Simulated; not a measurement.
A plane-wave DFT run (scalar-relativistic PAW potentials unless the input names others): input and command.

```yaml
crystal:
  lattice:
    - [2.8465555346, 0.0, 0.0]
    - [-1.4232777673, 2.4651894063, 0.0]
    - [0.0, 0.0, 4.9221834681]
  atoms:
    - { symbol: Ag, position: [0.3333333333, 0.6666666667, 0.25] }
    - { symbol: Ag, position: [0.6666666667, 0.3333333333, 0.75] }
basis:
  ecutwfc: 420
kpoints:
  mp_grid: { grid: [24, 24, 12] }
hamiltonian:
  xc: pbe
scf:
  OCCUPATIONS: { method: gaussian, width: 0.1 }
  max_iter: 50
output:
  forces: true
  eigenvalues: true
  stress: true
```

```bash
dft run input.yaml --threads 1 --pin off --max-ram 2560MiB --backend cpu --events-out ev --progress --plain --runs-dir out
```

**Question.** Will this input run?

**Answer.** The program refuses it, because of a misspelt key (the key scf.occupations typed as OCCUPATIONS). With the key spelt rightly it is accepted.

Abridged log:
```
Error: YAML parse error: error: line 16 column 3: unknown field `OCCUPATIONS`, expected one of max_iter, algorithm, n_extra_bands, self_checks, convergence, lower_state_search, omitted_lower_state_checks, lower_solution_reach, mixing, occupations, eigensolver, initial_density, exx
  --> <input>:16:3
   |
14 |   xc: pbe
15 | scf:
16 |   OCCUPATIONS: { method: gaussian, width: 0.1 }
   |   ^ unknown field `OCCUPATIONS`, expected one of max_iter, algorithm, n_extra_bands, self_checks, convergence, lower_state_search, omitted_lower_state_checks, lower_solution_reach, mixing, occupations, eigensolver, initial_density, exx
17 |   max_iter: 50
18 | output:
   |
```